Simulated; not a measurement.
# LiPb: input, output and frames of a trajectory

Theory: DFT PBEsol, scalar-relativistic, plane waves, PAW. The runs took a 420 eV cutoff, a shifted (0.5, 0.5, 0.5 steps) 2×2×2 mesh and Fermi–Dirac smearing (0.05 eV). The mesh is coarse. Spin–orbit coupling is left out, which can shift energies with elements as heavy as these. No spin polarisation.

18 atoms, starting at 1.00 times the perfect crystal's volume (space group R-3m, the cell as given, not relaxed at this level); Nosé–Hoover thermostat at 200 K, fixed cell; 38 steps of 3 fs. The run is short and not equilibrated. The time step is on the long side.

The calculation finished and met its thresholds.

The run took 59 s on 4 threads of Intel(R) Xeon(R) 6975P-C (Granite Rapids) (shared host), peak memory 1.1 GiB.

Command:
```bash
dft run input.yaml --threads 4 --pin off --max-ram 5120MiB --backend cpu --events-out ev --progress --plain --runs-dir out
```

Input:
```yaml
crystal:
  lattice:
    - [4.9870005678, 1.0e-10, -6.18801]
    - [-2.4935002839, -4.3188691804, -6.18801]
    - [-2.4935002839, 4.3188691805, -6.18801]
  atoms:
    - { symbol: Li, position: [0.5, 0.5, 0.5] }
    - { symbol: Li, position: [0.3888888889, 0.7222222222, 0.0555555556] }
    - { symbol: Li, position: [0.0555555556, 0.3888888889, 0.7222222222] }
    - { symbol: Li, position: [0.9444444444, 0.6111111111, 0.2777777778] }
    - { symbol: Li, position: [0.7222222222, 0.0555555556, 0.3888888889] }
    - { symbol: Li, position: [0.6111111111, 0.2777777778, 0.9444444444] }
    - { symbol: Li, position: [0.2777777778, 0.9444444444, 0.6111111111] }
    - { symbol: Li, position: [0.1666666667, 0.1666666667, 0.1666666667] }
    - { symbol: Li, position: [0.8333333333, 0.8333333333, 0.8333333333] }
    - { symbol: Pb, position: [0.6666666667, 0.6666666667, 0.6666666667] }
    - { symbol: Pb, position: [0.5555555556, 0.8888888889, 0.2222222222] }
    - { symbol: Pb, position: [0.2222222222, 0.5555555556, 0.8888888889] }
    - { symbol: Pb, position: [0.1111111111, 0.7777777778, 0.4444444444] }
    - { symbol: Pb, position: [0.8888888889, 0.2222222222, 0.5555555556] }
    - { symbol: Pb, position: [0.7777777778, 0.4444444444, 0.1111111111] }
    - { symbol: Pb, position: [0.4444444444, 0.1111111111, 0.7777777778] }
    - { symbol: Pb, position: [0.3333333333, 0.3333333333, 0.3333333333] }
    - { symbol: Pb, position: [0.0, 0.0, 0.0] }
basis:
  ecutwfc: 420
kpoints:
  mp_grid: { grid: [2, 2, 2], shift: [0.5, 0.5, 0.5] }
hamiltonian:
  xc: pbesol
scf:
  occupations: { method: fermi_dirac, width: 0.05 }
  lower_state_search: "off"
  convergence: { dr2_threshold: 1.0e-07 }
output:
  forces: true
  stress: true
md:
  timestep: 3.0
  n_steps: 38
  ensemble: nvt_nose_hoover
  temperature: 200.0
  initial_velocities: maxwell_boltzmann
  seed: 19380
```

Output (its end):
```
...
Harris-Foulkes:  -107625.150765 eV  (|F-HF|=1.09e-8)
Internal energy: -107624.977398 eV  (E = F + TS)
E sigma→0 (E₀):  -107625.064081 eV
Entropy (-TS):   -0.173367 eV (-9.631 meV/atom)
Fermi energy:    7.893433 eV
--- Per-component energies (eV) ---
  E_band       = -1293.260766
  E_kinetic    = 2812.398851
  E_local      = -11327.262362  (includes V_loc(G=0)·N_el)
  E_nonlocal   = 2865.106735
  E_hartree    = 4410.955839
  E_xc         = -2065.294882
  E_vxc        = -1318.149283  (∫ρ·V_xc dr)
  E_paw        = -92490.660426  (= ΣΔE_a)
  E_vpaw       = -3147.267832  (= ΣTr[D̂ρ^β])
  E_aug_tail   = 0.000549  (compensation charges beyond the density's cutoff)
  E_ewald      = -11830.780751
  E_core_change = 0.559049  (= ΣΔE_core)
  E_smearing   = -0.173367  (= −TS)
  E_closure    = -0.000000  (closes the sum)
  Σ components = -107625.150765   (vs F -107625.150765, Δ=0.00e0)
--- Forces (eV/Å), atoms counted from 1 ---
  atom   1  Li     0.06490236     0.14106729     0.20196412
  atom   2  Li     0.03061794     0.04461570    -0.07408347
  atom   3  Li    -0.12702048    -0.03500517     0.20006496
  atom   4  Li     0.22708852    -0.24489673    -0.14394353
  atom   5  Li    -0.08282736     0.05097781     0.05894395
  atom   6  Li    -0.00723470    -0.09462568    -0.09529596
  atom   7  Li     0.11000356    -0.08054720     0.06776809
  atom   8  Li     0.30969472     0.09048768    -0.16918276
  atom   9  Li     0.29649827     0.13120927    -0.25584751
  atom  10  Pb     0.01581411     0.12556438    -0.02169881
  atom  11  Pb    -0.13829194     0.02805259    -0.11391520
  atom  12  Pb    -0.27701035     0.01820553     0.01661112
  atom  13  Pb    -0.06085678    -0.14038936     0.08379552
  atom  14  Pb     0.09732802     0.01658521    -0.27124692
  atom  15  Pb    -0.12808869    -0.00155208     0.23710199
  atom  16  Pb    -0.36182981     0.08707555    -0.06224140
  atom  17  Pb     0.02828768    -0.25116346     0.04856236
  atom  18  Pb     0.00291773     0.11429882     0.29266427
  max |Σ_I F_I| component: 3.98e-5 eV/Å
--- Stress (GPa, compression-positive) ---
       -0.441416       0.049360       0.073060
        0.049360      -0.003637      -0.301838
        0.073060      -0.301838       0.667016
  P = ⅓ Tr σ = 0.0740 GPa (0.740 kbar)
--- MD trajectory: 38 steps, t = 0.0 → 114.0 fs ---
  final state: T = 91.7 K   F+E_penalty+E_count = -107625.15076479 eV   E_kin = 0.201493 eV
  conserved energy: peak-to-peak 1.178e-3 eV (6.543e-5 eV/atom) over 114.0 fs
```

Frames along the run (Å, eV/Å; dE is the potential energy from the first frame):

```xyz
18
Lattice="4.987 0.000 -6.188 -2.494 -4.319 -6.188 -2.494 4.319 -6.188" Properties=species:S:1:pos:R:3:forces:R:3 pbc="T T T" time_fs=0.00 dE_eV=0.0000 T_K=200
Li    0.000    0.000   -9.282    0.000    0.000    0.000
Li    0.000   -2.879   -7.219    0.000    0.000    0.000
Li   -2.494    1.440   -7.219    0.000    0.000    0.000
Li    2.494   -1.440  -11.345    0.000    0.000    0.000
Li    2.494    1.440   -7.219    0.000    0.000    0.000
Li    0.000    2.879  -11.345    0.000    0.000    0.000
Li   -2.494   -1.440  -11.345    0.000    0.000    0.000
Li    0.000    0.000   -3.094    0.000    0.000    0.000
Li    0.000    0.000  -15.470    0.000    0.000    0.000
Pb    0.000    0.000  -12.376    0.000    0.000    0.000
Pb    0.000   -2.879  -10.313    0.000    0.000    0.000
Pb   -2.494    1.440  -10.313    0.000    0.000    0.000
Pb   -2.494   -1.440   -8.251    0.000    0.000    0.000
Pb    2.494    1.440  -10.313    0.000    0.000    0.000
Pb    2.494   -1.440   -8.251    0.000    0.000    0.000
Pb    0.000    2.879   -8.251    0.000    0.000    0.000
Pb    0.000    0.000   -6.188    0.000    0.000    0.000
Pb    0.000    0.000    0.000    0.000    0.000    0.000
18
Lattice="4.987 0.000 -6.188 -2.494 -4.319 -6.188 -2.494 4.319 -6.188" Properties=species:S:1:pos:R:3:forces:R:3 pbc="T T T" time_fs=9.00 dE_eV=0.0379 T_K=183
Li    0.003    0.028   -9.242    0.004   -0.039   -0.060
Li    0.010   -2.871   -7.239   -0.035   -0.019    0.009
Li   -2.544    1.426   -7.143    0.071    0.030   -0.100
Li    2.557   -1.511  -11.386   -0.096    0.111    0.048
Li    2.479    1.449   -7.191    0.040   -0.015   -0.031
Li    0.002    2.864  -11.377   -0.005    0.012    0.044
Li   -2.467   -1.463  -11.317   -0.025    0.025   -0.031
Li    0.099    0.019   -3.137   -0.137   -0.040    0.066
Li    0.087    0.037  -15.544   -0.115   -0.040    0.100
Pb   -0.005    0.002  -12.377   -0.002   -0.053    0.020
Pb   -0.002   -2.887  -10.308    0.110    0.055   -0.015
Pb   -2.494    1.439  -10.327    0.093    0.021    0.037
Pb   -2.492   -1.428   -8.256   -0.010   -0.031    0.012
Pb    2.486    1.446  -10.302    0.025   -0.053    0.058
Pb    2.485   -1.442   -8.254    0.054    0.041   -0.066
Pb    0.017    2.866   -8.241   -0.008    0.042    0.003
Pb    0.000    0.007   -6.194   -0.001   -0.009    0.003
Pb   -0.002   -0.001    0.003    0.038   -0.037   -0.099
18
Lattice="4.987 0.000 -6.188 -2.494 -4.319 -6.188 -2.494 4.319 -6.188" Properties=species:S:1:pos:R:3:forces:R:3 pbc="T T T" time_fs=21.00 dE_eV=0.1653 T_K=126
Li    0.007    0.058   -9.200    0.000   -0.084   -0.129
Li    0.017   -2.863   -7.264   -0.066   -0.040    0.024
Li   -2.598    1.413   -7.060    0.149    0.059   -0.205
Li    2.623   -1.585  -11.433   -0.197    0.237    0.094
Li    2.467    1.458   -7.160    0.085   -0.032   -0.059
Li    0.004    2.845  -11.412   -0.010    0.028    0.092
Li   -2.437   -1.489  -11.285   -0.056    0.054   -0.066
Li    0.204    0.037   -3.182   -0.298   -0.098    0.142
Li    0.180    0.078  -15.622   -0.255   -0.094    0.220
Pb   -0.012    0.004  -12.378   -0.021   -0.115    0.042
Pb   -0.005   -2.897  -10.300    0.273    0.125   -0.047
Pb   -2.493    1.439  -10.344    0.236    0.060    0.064
Pb   -2.490   -1.413   -8.264   -0.027   -0.062    0.024
Pb    2.476    1.453  -10.285    0.065   -0.082    0.124
Pb    2.474   -1.445   -8.259    0.101    0.067   -0.128
Pb    0.038    2.848   -8.228   -0.034    0.101    0.006
Pb    0.000    0.016   -6.202   -0.009   -0.027    0.015
Pb   -0.004   -0.002    0.006    0.065   -0.096   -0.213
18
Lattice="4.987 0.000 -6.188 -2.494 -4.319 -6.188 -2.494 4.319 -6.188" Properties=species:S:1:pos:R:3:forces:R:3 pbc="T T T" time_fs=30.00 dE_eV=0.2449 T_K=90
Li    0.010    0.070   -9.184   -0.008   -0.107   -0.162
Li    0.014   -2.863   -7.280   -0.072   -0.047    0.036
Li   -2.620    1.411   -7.024    0.178    0.069   -0.249
Li    2.648   -1.612  -11.456   -0.235    0.288    0.112
Li    2.468    1.460   -7.144    0.103   -0.040   -0.068
Li    0.004    2.834  -11.426   -0.011    0.041    0.111
Li   -2.421   -1.502  -11.270   -0.075    0.067   -0.082
Li    0.246    0.038   -3.197   -0.367   -0.126    0.174
Li    0.219    0.097  -15.654   -0.319   -0.123    0.274
Pb   -0.018    0.005  -12.379   -0.031   -0.142    0.050
Pb   -0.006   -2.904  -10.295    0.354    0.156   -0.070
Pb   -2.492    1.439  -10.357    0.303    0.079    0.070
Pb   -2.488   -1.402   -8.269   -0.038   -0.076    0.029
Pb    2.468    1.459  -10.273    0.094   -0.084    0.146
Pb    2.467   -1.448   -8.263    0.119    0.073   -0.145
Pb    0.055    2.834   -8.218   -0.057    0.140    0.003
Pb    0.000    0.023   -6.208   -0.011   -0.045    0.027
Pb   -0.005   -0.004    0.008    0.073   -0.124   -0.255
18
Lattice="4.987 0.000 -6.188 -2.494 -4.319 -6.188 -2.494 4.319 -6.188" Properties=species:S:1:pos:R:3:forces:R:3 pbc="T T T" time_fs=42.00 dE_eV=0.2384 T_K=96
Li    0.012    0.067   -9.192   -0.022   -0.112   -0.169
Li   -0.002   -2.870   -7.294   -0.057   -0.042    0.049
Li   -2.619    1.419   -7.018    0.163    0.060   -0.245
Li    2.641   -1.597  -11.468   -0.226    0.267    0.118
Li    2.488    1.457   -7.134    0.096   -0.042   -0.062
Li    0.002    2.828  -11.426   -0.009    0.054    0.107
Li   -2.413   -1.507  -11.263   -0.089    0.069   -0.081
Li    0.239    0.018   -3.188   -0.344   -0.107    0.165
Li    0.216    0.102  -15.649   -0.304   -0.118    0.263
Pb   -0.025    0.005  -12.379   -0.021   -0.137    0.048
Pb   -0.005   -2.913  -10.288    0.340    0.144   -0.085
Pb   -2.488    1.439  -10.374    0.266    0.063    0.066
Pb   -2.486   -1.388   -8.276   -0.041   -0.086    0.028
Pb    2.459    1.466  -10.255    0.123   -0.077    0.120
Pb    2.457   -1.450   -8.269    0.120    0.071   -0.128
Pb    0.077    2.818   -8.204   -0.083    0.172   -0.010
Pb    0.000    0.032   -6.216    0.005   -0.070    0.038
Pb   -0.007   -0.006    0.008    0.084   -0.110   -0.223
18
Lattice="4.987 0.000 -6.188 -2.494 -4.319 -6.188 -2.494 4.319 -6.188" Properties=species:S:1:pos:R:3:forces:R:3 pbc="T T T" time_fs=51.00 dE_eV=0.1603 T_K=134
Li    0.012    0.050   -9.220   -0.032   -0.095   -0.143
Li   -0.022   -2.881   -7.299   -0.031   -0.028    0.054
Li   -2.597    1.434   -7.046    0.115    0.041   -0.200
Li    2.606   -1.550  -11.462   -0.175    0.193    0.109
Li    2.516    1.449   -7.134    0.069   -0.035   -0.047
Li   -0.001    2.830  -11.413   -0.003    0.057    0.085
Li   -2.419   -1.502  -11.269   -0.088    0.058   -0.065
Li    0.188   -0.011   -3.160   -0.251   -0.055    0.121
Li    0.173    0.089  -15.611   -0.224   -0.087    0.196
Pb   -0.031    0.005  -12.379    0.001   -0.107    0.037
Pb   -0.003   -2.919  -10.283    0.247    0.103   -0.086
Pb   -2.484    1.440  -10.387    0.153    0.027    0.059
Pb   -2.485   -1.377   -8.282   -0.037   -0.088    0.023
Pb    2.452    1.470  -10.241    0.137   -0.068    0.063
Pb    2.450   -1.452   -8.274    0.103    0.065   -0.086
Pb    0.093    2.806   -8.194   -0.101    0.175   -0.024
Pb    0.000    0.039   -6.222    0.026   -0.092    0.042
Pb   -0.007   -0.009    0.008    0.091   -0.066   -0.137
18
Lattice="4.987 0.000 -6.188 -2.494 -4.319 -6.188 -2.494 4.319 -6.188" Properties=species:S:1:pos:R:3:forces:R:3 pbc="T T T" time_fs=63.00 dE_eV=0.0620 T_K=187
Li    0.005    0.012   -9.282   -0.042   -0.050   -0.077
Li   -0.055   -2.901   -7.296    0.015   -0.001    0.048
Li   -2.547    1.461   -7.118    0.028    0.009   -0.110
Li    2.528   -1.455  -11.434   -0.067    0.061    0.069
Li    2.566    1.432   -7.143    0.013   -0.016   -0.016
Li   -0.005    2.842  -11.379    0.007    0.053    0.037
Li   -2.442   -1.486  -11.288   -0.073    0.031   -0.028
Li    0.077   -0.059   -3.101   -0.081    0.027    0.035
Li    0.077    0.058  -15.526   -0.077   -0.039    0.068
Pb   -0.039    0.004  -12.379    0.022   -0.046    0.017
Pb    0.002   -2.926  -10.277    0.088    0.044   -0.089
Pb   -2.478    1.441  -10.404   -0.021   -0.019    0.045
Pb   -2.484   -1.364   -8.289   -0.031   -0.083    0.015
Pb    2.444    1.477  -10.222    0.152   -0.047   -0.037
Pb    2.441   -1.453   -8.282    0.056    0.049   -0.002
Pb    0.114    2.790   -8.180   -0.130    0.156   -0.044
Pb    0.000    0.047   -6.229    0.052   -0.129    0.044
Pb   -0.008   -0.012    0.007    0.088    0.000    0.026
18
Lattice="4.987 0.000 -6.188 -2.494 -4.319 -6.188 -2.494 4.319 -6.188" Properties=species:S:1:pos:R:3:forces:R:3 pbc="T T T" time_fs=72.00 dE_eV=0.0544 T_K=198
Li   -0.006   -0.025   -9.341   -0.042   -0.004   -0.013
Li   -0.078   -2.916   -7.287    0.051    0.021    0.031
Li   -2.505    1.483   -7.189   -0.035   -0.015   -0.036
Li    2.459   -1.372  -11.403    0.029   -0.039    0.021
Li    2.606    1.417   -7.152   -0.034    0.006    0.010
Li   -0.007    2.859  -11.349    0.011    0.041   -0.001
Li   -2.470   -1.468  -11.306   -0.051    0.005    0.003
Li   -0.021   -0.094   -3.050    0.053    0.081   -0.040
Li   -0.008    0.029  -15.450    0.039   -0.004   -0.031
Pb   -0.045    0.003  -12.379    0.021    0.005    0.001
Pb    0.006   -2.932  -10.273   -0.011    0.011   -0.098
Pb   -2.473    1.442  -10.416   -0.124   -0.037    0.035
Pb   -2.483   -1.353   -8.294   -0.032   -0.078    0.012
Pb    2.439    1.481  -10.207    0.157   -0.021   -0.108
Pb    2.435   -1.454   -8.288   -0.003    0.026    0.071
Pb    0.130    2.779   -8.170   -0.163    0.127   -0.053
Pb    0.001    0.053   -6.235    0.061   -0.162    0.044
Pb   -0.008   -0.015    0.006    0.074    0.037    0.152
18
Lattice="4.987 0.000 -6.188 -2.494 -4.319 -6.188 -2.494 4.319 -6.188" Properties=species:S:1:pos:R:3:forces:R:3 pbc="T T T" time_fs=84.00 dE_eV=0.1501 T_K=165
Li   -0.028   -0.075   -9.422   -0.029    0.063    0.081
Li   -0.100   -2.933   -7.270    0.085    0.047   -0.001
Li   -2.453    1.510   -7.291   -0.102   -0.043    0.057
Li    2.371   -1.267  -11.359    0.154   -0.160   -0.051
Li    2.654    1.397   -7.162   -0.089    0.037    0.043
Li   -0.008    2.888  -11.307    0.011    0.012   -0.045
Li   -2.516   -1.445  -11.330   -0.013   -0.030    0.040
Li   -0.143   -0.126   -2.989    0.222    0.137   -0.141
Li   -0.116   -0.011  -15.354    0.183    0.052   -0.153
Pb   -0.053    0.002  -12.379   -0.001    0.071   -0.018
Pb    0.011   -2.939  -10.268   -0.093   -0.018   -0.115
Pb   -2.467    1.442  -10.433   -0.208   -0.035    0.022
Pb   -2.482   -1.340   -8.301   -0.041   -0.076    0.019
Pb    2.432    1.487  -10.187    0.150    0.021   -0.177
Pb    2.426   -1.456   -8.296   -0.105   -0.022    0.162
Pb    0.150    2.765   -8.156   -0.230    0.075   -0.054
Pb    0.001    0.060   -6.242    0.059   -0.200    0.045
Pb   -0.007   -0.019    0.005    0.047    0.067    0.286
18
Lattice="4.987 0.000 -6.188 -2.494 -4.319 -6.188 -2.494 4.319 -6.188" Properties=species:S:1:pos:R:3:forces:R:3 pbc="T T T" time_fs=93.00 dE_eV=0.2606 T_K=121
Li   -0.048   -0.106   -9.474   -0.009    0.109    0.147
Li   -0.106   -2.941   -7.257    0.092    0.058   -0.028
Li   -2.427    1.526   -7.362   -0.132   -0.057    0.118
Li    2.323   -1.207  -11.331    0.225   -0.229   -0.099
Li    2.680    1.387   -7.165   -0.114    0.056    0.061
Li   -0.007    2.913  -11.281    0.007   -0.018   -0.069
Li   -2.553   -1.430  -11.344    0.023   -0.053    0.060
Li   -0.209   -0.133   -2.959    0.320    0.159   -0.197
Li   -0.176   -0.036  -15.299    0.273    0.101   -0.228
Pb   -0.059    0.001  -12.379   -0.017    0.111   -0.029
Pb    0.014   -2.945  -10.264   -0.122   -0.025   -0.124
Pb   -2.464    1.443  -10.446   -0.244   -0.022    0.015
Pb   -2.481   -1.330   -8.307   -0.051   -0.083    0.033
Pb    2.427    1.492  -10.173    0.136    0.047   -0.210
Pb    2.419   -1.457   -8.301   -0.171   -0.055    0.213
Pb    0.165    2.754   -8.146   -0.291    0.040   -0.048
Pb    0.002    0.064   -6.248    0.050   -0.221    0.045
Pb   -0.007   -0.021    0.006    0.027    0.082    0.341
18
Lattice="4.987 0.000 -6.188 -2.494 -4.319 -6.188 -2.494 4.319 -6.188" Properties=species:S:1:pos:R:3:forces:R:3 pbc="T T T" time_fs=105.00 dE_eV=0.3574 T_K=84
Li   -0.077   -0.128   -9.520    0.029    0.143    0.202
Li   -0.098   -2.940   -7.245    0.069    0.058   -0.060
Li   -2.414    1.537   -7.439   -0.141   -0.054    0.177
Li    2.296   -1.165  -11.310    0.258   -0.268   -0.139
Li    2.695    1.383   -7.157   -0.113    0.063    0.069
Li   -0.005    2.943  -11.257   -0.002   -0.064   -0.089
Li   -2.600   -1.420  -11.352    0.075   -0.075    0.072
Li   -0.242   -0.115   -2.954    0.360    0.142   -0.211
Li   -0.209   -0.051  -15.265    0.327    0.141   -0.275
Pb   -0.068    0.001  -12.379   -0.014    0.135   -0.032
Pb    0.019   -2.953  -10.260   -0.137   -0.007   -0.124
Pb   -2.460    1.443  -10.464   -0.269    0.001    0.011
Pb   -2.480   -1.317   -8.314   -0.060   -0.109    0.060
Pb    2.422    1.499  -10.155    0.112    0.050   -0.245
Pb    2.408   -1.459   -8.307   -0.185   -0.052    0.243
Pb    0.184    2.740   -8.132   -0.351    0.036   -0.047
Pb    0.004    0.069   -6.255    0.037   -0.240    0.047
Pb   -0.006   -0.024    0.009    0.007    0.101    0.340
18
Lattice="4.987 0.000 -6.188 -2.494 -4.319 -6.188 -2.494 4.319 -6.188" Properties=species:S:1:pos:R:3:forces:R:3 pbc="T T T" time_fs=114.00 dE_eV=0.3499 T_K=92
Li   -0.097   -0.127   -9.529    0.065    0.141    0.202
Li   -0.083   -2.932   -7.242    0.031    0.045   -0.074
Li   -2.422    1.538   -7.475   -0.127   -0.035    0.200
Li    2.310   -1.168  -11.312    0.227   -0.245   -0.144
Li    2.692    1.388   -7.142   -0.083    0.051    0.059
Li   -0.004    2.958  -11.251   -0.007   -0.095   -0.095
Li   -2.626   -1.421  -11.349    0.110   -0.081    0.068
Li   -0.221   -0.082   -2.978    0.310    0.090   -0.169
Li   -0.192   -0.045  -15.275    0.296    0.131   -0.256
Pb   -0.075    0.002  -12.380    0.016    0.126   -0.022
Pb    0.021   -2.960  -10.258   -0.138    0.028   -0.114
Pb   -2.459    1.444  -10.478   -0.277    0.018    0.017
Pb   -2.480   -1.307   -8.319   -0.061   -0.140    0.084
Pb    2.419    1.504  -10.142    0.097    0.017   -0.271
Pb    2.398   -1.460   -8.310   -0.128   -0.002    0.237
Pb    0.197    2.729   -8.122   -0.362    0.087   -0.062
Pb    0.005    0.072   -6.261    0.028   -0.251    0.049
Pb   -0.005   -0.026    0.013    0.003    0.114    0.293
```